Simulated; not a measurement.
**Structures of MoPRu: which is lowest?**

Plane-wave DFT with scalar-relativistic PAW potentials, cutoff 420 eV, Γ-centred meshes chosen by cell and gap, Gaussian smearing with energies taken to zero width. Every cell was relaxed (cell and atoms) in a run of its own, within the symmetry of its start. Functional: PBEsol.

Relaxed structures (starts from databases or built by putting these elements on another compound's sites):
A. Pnma, 12 atoms in the computed cell, a = 5.966 Å, b = 3.854 Å, c = 6.918 Å; sites (symmetry × multiplicity) Mo .m. × 4, P .m. × 4, Ru .m. × 4; start: database
B. P6_3/mmc, 6 atoms in the computed cell, a = 4.225 Å, c = 5.134 Å; sites (symmetry × multiplicity) Mo -3m. × 2, P -6m2 × 2, Ru -6m2 × 2; start: built

**Question.** Rank them by energy. Could pressure change the order?

**Answer.**
| structure | group | E − E(lowest) (meV/atom) | V (Å³/atom) | gap on mesh (eV) |
| --- | --- | --- | --- | --- |
| A | Pnma | 0.0 | 13.25 | 0.00 |
| B | P6_3/mmc | 451 | 13.23 | 0.00 |

A is lowest, 451 meV/atom under B. The two lowest differ in volume by under 3 %, too little for a first-order estimate of what pressure does to that pair (other pairs aren't weighed here); with rigid cells even 3 % in favour of the higher one would need about 182 GPa. Other structures may lie lower than all of these, and vibrations aren't counted.

Timing: of two timed runs behind this (PBEsol cell relaxation; inputs of 6 to 12 atoms), the shorter took 74 s of wall time and the longer 9.4 min, on one thread of Arm Neoverse V1 or Arm Neoverse V2. Launch command: `dft run input.yaml --threads 1 --pin off --max-ram 2560MiB --backend cpu --events-out ev --progress --plain --runs-dir out`. The hosts were shared, and the program was a development build.
